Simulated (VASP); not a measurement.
Crystal: CeCuSn.

```
CELL_PARAMETERS angstrom
4.58267 0.00000 0.00000
-2.29134 3.96871 0.00000
0.00000 0.00000 7.68722
ATOMIC_POSITIONS crystal
Ce 0.00000 0.00000 0.48770
Ce 0.00000 0.00000 0.98770
Sn 0.33333 0.66667 0.72530
Sn 0.66667 0.33333 0.22530
Cu 0.66667 0.33333 0.79465
Cu 0.33333 0.66667 0.29465
```

The cell is a database's computed one.

Base run:

* Program: VASP 6.6.1
* Functional: LDA
* Potentials or basis: VASP PAW LDA potentials, release 64 (Ce, Sn_d, Cu)
* Cutoff: 520 eV
* k mesh: 5 × 5 × 3
* Occupations: fermi-dirac, width 0.05 eV
* Spin: collinear spin, ferromagnetic start
* Starting moments: [1.0, 1.0, 0.0, 0.0, 0.6, 0.6] μB

Its results: net moment -1.74 μB per cell; site moments Ce -0.82; Sn -0.00; Cu -0.02 μB.

Task: The run is repeated on the same cell with these changes: hubbard terms from none to Ce f U = 2 eV, Cu d U = 2 eV. What comes out?

Result: Net moment 2.04 μB per cell; site moments Ce +0.97; Sn -0.01; Cu -0.01 μB.

Caveats: the magnetic or orbital state may not be the lowest.

Of two timed runs behind this (inputs of 6 atoms), the shorter took 11 min of wall time and the longer 16 min, on one MPI rank of Intel Xeon 6975P-C (Granite Rapids). Launch command: `mpirun -np 1 vasp_std > vasp.out`. The hosts were shared with other jobs.
